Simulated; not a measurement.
# Trifluoromethane (CHF3): how energies converge with the basis set

Aim: see how fast density functionals converge with the basis set for trifluoromethane (CHF3).

Program: an electronic-structure code, Gaussian basis. Level of theory: one geometry, several basis sets. These are calculated values, not measurements.

The runs, in order: PBE0-D4/def2-SVP; ωB97M-V/def2-SVP; PBE0-D4/def2-QZVPP; ωB97M-V/def2-QZVPP; the functionals' def2-TZVPP values are taken from earlier runs.

**What is known from experiment.**

Trifluoromethane (CHF₃), free molecule: measured properties

The values refer to the CHF₃ molecule in the gas, except for one set of distances and angles taken in the dense fluid. The rotational constant perpendicular to the symmetry axis is 10348.74 MHz, from a compilation of rotational spectroscopy [11]. Reference works give the electric dipole moment as 1.651 D [10], 1.65 D [9] and 5.51 × 10⁻³⁰ C m [8], which are the same value within rounding.

For the geometry, an earlier gas-phase electron diffraction experiment, quoted in a later paper, gave C–F = 1.3284 ± 0.0031 Å, H–C = 1.091 ± 0.014 Å and an F–C–F angle of 108.58 ± 0.44° [6]. A compiled value of that angle is 108.6° [7].

The later paper itself combined neutron and hard X-ray diffraction on the fluid around its critical point, at tens of bar and between about 25 and 60 °C. It found C–F = 1.327 Å and H–C = 1.088 Å, with nonbonded distances of 2.153 Å for F···F and 1.995 Å for H···F [6]. Both bond lengths agree with the electron diffraction results within the uncertainties of the latter. The angles in the fluid, F–C–F = 108.4° and H–C–F = 111.0°, were not refined directly but derived from the maxima of the distance distributions [6]. The H–C–F angle is about half a degree wider than exact threefold symmetry would allow with that F–C–F angle, so the two are better not imposed together on a rigid model.

The compiled first ionisation energy is 13.86 eV [1]. X-ray photoelectron spectroscopy of the free molecule gives core-level binding energies of 299.1 ± 0.2 eV for C 1s, from work of 1970, and 694.1 ± 0.2 eV for F 1s [5]. The mean static polarisability, obtained from the dielectric constant, is 3.97 × 10⁻⁴⁰ C² m² J⁻¹ [8]; it includes the vibrational (atomic) contribution and is therefore larger than a purely electronic polarisability.

Two compiled standard enthalpies of formation of the gas, −697.51 kJ/mol [2] and −695.4 kJ/mol [4], differ by 2.1 kJ/mol. The CF₃ deformation ν₃ is listed at 697 cm⁻¹ [12], an old value but close to the modern one of roughly 700 cm⁻¹.

The remaining values are doubtful. An older compiled heat of formation, −164.5 kcal/mol [3], is some 7 to 9 kJ/mol less negative than the two above. The atomisation enthalpy from the same work, 444.6 kcal/mol [3], is tied to that heat of formation and is therefore likely to be about 2 kcal/mol too small. Zero-point energy, roughly 16 kcal/mol in this molecule, also lowers the atomisation enthalpy relative to a static electronic calculation. The C–F stretching mode ν₂ is listed at 1117 cm⁻¹ [12], an old value well below the modern one of roughly 1140 cm⁻¹, and is a poor reference for a computed frequency.

Sources

[1] a printed reference work, on gas-phase proton affinities and ionisation energies
[2] a printed reference work, on standard thermodynamic data of inorganic and organic substances
[3] a printed reference work, on atomization energies and formation heats of organic molecules
[4] a printed reference work, on standard thermodynamic properties of carbon compounds
[5] a printed reference work, on core-level binding energies of small gas molecules
[6] "The structure of fluid trifluoromethane and methylfluoride" (2000, arXiv:cond-mat/0006157)
[7] a printed reference work, on bond angles and electron pair repulsion in molecules
[8] a printed reference work, on molecular polarisabilities and hyperpolarisabilities of small molecules
[9] a printed reference work, on gas-phase electric dipole moments of small molecules
[10] a printed reference work, on electric dipole moments of small molecules
[11] a printed reference work, on rotational energy levels of symmetric rotor molecules
[12] a printed reference work, on photoelectron spectra of fluoromethanes and halogenated ethane

This is context; the session makes no direct comparison.

## Step 1: The geometry

The geometry comes from an earlier relaxation with PBE0-D4 in a triple-zeta def2 set; it is a stationary point.

SMILES `FC(F)F`, 5 atoms, charge 0, spin multiplicity 1.

Atoms are counted from 1 here; the program's logs count them from 0.

Bond lengths: F1–C2 1.331 Å, C2–F3 1.331 Å, C2–F4 1.331 Å, C2–H5 1.093 Å. Angles: F1–C2–F3 108.5°, F1–C2–F4 108.5°, F1–C2–H5 110.4°, F3–C2–F4 108.5°, F3–C2–H5 110.4°, F4–C2–H5 110.4°.

Coordinates:

```mol
CHF3
  3D, bonds by distance, orders not assigned

  5  4  0  0  0  0  0  0  0  0999 V2000
   -0.6687   -0.3297    1.0792 F   0  0
    0.0195    0.0564    0.0068 C   0  0
    1.0473   -0.7738   -0.1575 F   0  0
   -0.7726   -0.0351   -1.0594 F   0  0
    0.3744    1.0822    0.1309 H   0  0
  1  2  8  0
  2  3  8  0
  2  4  8  0
  2  5  8  0
M  END
```

## Step 2: PBE0-D4 in def2-SVP

File in.yaml:

```yaml
crystal:
  periodic: [false, false, false]
  atoms:
    - {symbol: F, position_ang: [-0.668654, -0.329700, 1.079191]}
    - {symbol: C, position_ang: [0.019501, 0.056359, 0.006823]}
    - {symbol: F, position_ang: [1.047346, -0.773770, -0.157468]}
    - {symbol: F, position_ang: [-0.772567, -0.035087, -1.059417]}
    - {symbol: H, position_ang: [0.374374, 1.082208, 0.130871]}
basis:
  gaussian: {orbitals: def2-SVP}
hamiltonian: {xc: pbe0, dispersion: d4}
output: {orbitals: {seedname: orbitals}}
```

Started as:

```
$ dft run in.yaml --threads 4 --pin off --events-out ev --progress --plain --max-ram 10444MiB
```

The log of the run:

```text
Functional definition: PBE0
  name "PBE0"
  cite "Adamo & Barone, J. Chem. Phys. 110, 6158 (1999) doi:10.1063/1.478522"
  cite "Perdew, Burke & Ernzerhof, Phys. Rev. Lett. 77, 3865 (1996) doi:10.1103/PhysRevLett.77.3865"
  parent pbe
  parameter a = 0.25
  parameter kappa = 0.804
  parameter beta = 0.06672455060314922
  exchange = (1 - a)*pbe_x(kappa = kappa, mu = beta*pi^2/3) + a*exact_x
  correlation = pbe_c(beta = beta)
660 factors; their error is unknown
mean field evaluation 1: about -9186.5795 eV, gradient 3.2e1 eV
mean field evaluation 2: about -9185.6600 eV, gradient 4.1e1 eV
mean field evaluation 4: about -9188.0226 eV, gradient 4.7e-1 eV
mean field evaluation 8: about -9188.0330 eV, gradient 5.3e-3 eV
mean field -9188.03302173 eV, -337.6539856762 hartree, gradient 8.7e-5 eV, S^2 0.000000; 0 other end points of the search recorded, 0 dependent functions left out
reference -9188.03303242 eV, -337.6539860690 hartree; 17, 17 occupied and 44, 44 virtual orbitals, 660 factors
Total energy: -9188.07130827 eV, -337.6553926803 hartree
```

Run time: 0.3 s. Hardware: 4 threads of Arm Neoverse V2, shared host.

## Step 3: ωB97M-V in def2-SVP

in.yaml, as its differences from that of step 2:

```diff
@@ -10,3 +10,3 @@
   gaussian: {orbitals: def2-SVP}
-hamiltonian: {xc: pbe0, dispersion: d4}
+hamiltonian: {xc: {name: wB97M-V}}
 output: {orbitals: {seedname: orbitals}}
```

The command is unchanged.

The log of the run, shortened:

```text
Functional definition: wB97M-V
  name "wB97M-V"
  cite "Mardirossian & Head-Gordon, J. Chem. Phys. 144, 214110 (2016) doi:10.1063/1.4952647"
  cite "Becke, J. Chem. Phys. 107, 8554 (1997) doi:10.1063/1.475007"
  cite "Vydrov & Van Voorhis, J. Chem. Phys. 133, 244103 (2010) doi:10.1063/1.3521275"
  # Of w^i u^j: cxij and so on, Table III.
[...]
  gx(w, u) = 1 - cx + cx01*u + cx10*w
  gss(w, u) = css00 + css04*u^4 + css10*w + css20*w^2 + css43*w^4*u^3
  gos(w, u) = cos00 + cos10*w + (cos20 + cos21*u)*w^2 + (cos60 + cos61*u)*w^6
[...]
      + integral(e_c_pw_mod_opposite_spin*gos(b97_w_opposite, b97_u_opposite)) + vv10(b, c)
660 factors; their error is unknown
116 factors; integrals over basis functions are off by at most 4.1e-6 eV
[...]
mean field -9194.41905540 eV, -337.8886680848 hartree, gradient 3.0e-5 eV, S^2 0.000000; 0 other end points of the search recorded, 0 dependent functions left out
reference -9194.41907291 eV, -337.8886687285 hartree; 17, 17 occupied and 44, 44 virtual orbitals, 660 factors
Total energy: -9194.41907291 eV, -337.8886687285 hartree
```

It took 1 s on 4 threads of Arm Neoverse V2, shared host.

## Step 4: PBE0-D4 in def2-QZVPP

in.yaml, as its differences from that of step 3:

```diff
@@ -9,4 +9,4 @@
 basis:
-  gaussian: {orbitals: def2-SVP}
-hamiltonian: {xc: {name: wB97M-V}}
+  gaussian: {orbitals: "def2-QZVPP.json"}
+hamiltonian: {xc: pbe0, dispersion: d4}
 output: {orbitals: {seedname: orbitals}}
```

Same command.

The log of the run:

```text
Functional definition: PBE0
  name "PBE0"
  cite "Adamo & Barone, J. Chem. Phys. 110, 6158 (1999) doi:10.1063/1.478522"
  cite "Perdew, Burke & Ernzerhof, Phys. Rev. Lett. 77, 3865 (1996) doi:10.1103/PhysRevLett.77.3865"
  parent pbe
  parameter a = 0.25
  parameter kappa = 0.804
  parameter beta = 0.06672455060314922
  exchange = (1 - a)*pbe_x(kappa = kappa, mu = beta*pi^2/3) + a*exact_x
  correlation = pbe_c(beta = beta)
794 factors; their error is unknown
mean field evaluation 1: about -9198.1920 eV, gradient 3.6e1 eV
mean field evaluation 2: about -9197.1895 eV, gradient 4.6e1 eV
mean field evaluation 4: about -9199.7193 eV, gradient 9.4e-1 eV
mean field evaluation 8: about -9199.7197 eV, gradient 4.9e-1 eV
mean field evaluation 16: about -9199.7199 eV, gradient 1.0e-5 eV
mean field -9199.71987186 eV, -338.0834694968 hartree, gradient 1.0e-5 eV, S^2 0.000000; 0 other end points of the search recorded, 0 dependent functions left out
reference -9199.71989183 eV, -338.0834702306 hartree; 17, 17 occupied and 241, 241 virtual orbitals, 794 factors
Total energy: -9199.75816768 eV, -338.0848768420 hartree
```

It took 1.6 s on 4 threads of Arm Neoverse V2, shared host; peak memory 0.49 GiB.

## Step 5: ωB97M-V in def2-QZVPP

in.yaml, as its differences from that of step 4:

```diff
@@ -10,3 +10,3 @@
   gaussian: {orbitals: "def2-QZVPP.json"}
-hamiltonian: {xc: pbe0, dispersion: d4}
+hamiltonian: {xc: {name: wB97M-V}}
 output: {orbitals: {seedname: orbitals}}
```

Same command.

The log of the run, shortened:

```text
Functional definition: wB97M-V
  name "wB97M-V"
  cite "Mardirossian & Head-Gordon, J. Chem. Phys. 144, 214110 (2016) doi:10.1063/1.4952647"
  cite "Becke, J. Chem. Phys. 107, 8554 (1997) doi:10.1063/1.475007"
  cite "Vydrov & Van Voorhis, J. Chem. Phys. 133, 244103 (2010) doi:10.1063/1.3521275"
  # Of w^i u^j: cxij and so on, Table III.
[...]
  gx(w, u) = 1 - cx + cx01*u + cx10*w
  gss(w, u) = css00 + css04*u^4 + css10*w + css20*w^2 + css43*w^4*u^3
  gos(w, u) = cos00 + cos10*w + (cos20 + cos21*u)*w^2 + (cos60 + cos61*u)*w^6
[...]
      + integral(e_c_pw_mod_opposite_spin*gos(b97_w_opposite, b97_u_opposite)) + vv10(b, c)
794 factors; their error is unknown
146 factors; integrals over basis functions are off by at most 5.9e-6 eV
[...]
mean field -9206.32568655 eV, -338.3262287090 hartree, gradient 7.5e-6 eV, S^2 0.000000; 0 other end points of the search recorded, 0 dependent functions left out
reference -9206.32571907 eV, -338.3262299040 hartree; 17, 17 occupied and 241, 241 virtual orbitals, 794 factors
Total energy: -9206.32571907 eV, -338.3262299040 hartree
```

Wall time 3.6 s (4 threads of Arm Neoverse V2, shared host); peak memory 0.6 GiB.

## Step 6: Functionals by basis

The def2-TZVPP values come from earlier runs at the same geometry.

```
functional       basis  functions  energy (eV)  from the largest (eV)  HOMO (eV)  LUMO (eV)
   PBE0-D4    def2-SVP         61   -9188.0713                 11.687     -11.14       2.46
   PBE0-D4  def2-TZVPP        138   -9199.2871                  0.471     -11.34       1.97
   PBE0-D4  def2-QZVPP        258   -9199.7582                  0.000     -11.39       1.16
   ωB97M-V    def2-SVP         61   -9194.4191                 11.907     -13.58       4.15
   ωB97M-V  def2-TZVPP        138   -9205.8766                  0.449     -13.80       3.45
   ωB97M-V  def2-QZVPP        258   -9206.3257                  0.000     -13.86       2.25
```

## Step 7: Outcome

| quantity | value |
| --- | --- |
| PBE0-D4: double and triple zeta above quadruple | 11.69, 0.47 eV |
| ωB97M-V: double and triple zeta above quadruple | 11.91, 0.45 eV |

In words: PBE0-D4 gains 11.22 eV from double to triple zeta, then 0.47 eV more. Total energies overstate the basis error of differences, where much of it tends to cancel. The LUMO of ωB97M-V is positive and keeps falling with the basis (4.15 to 2.25 eV): an unbound level that the basis holds in place.

For PBE0-D4 the largest set took about 5 times as long as the smallest (1.6 s against 0.3 s).
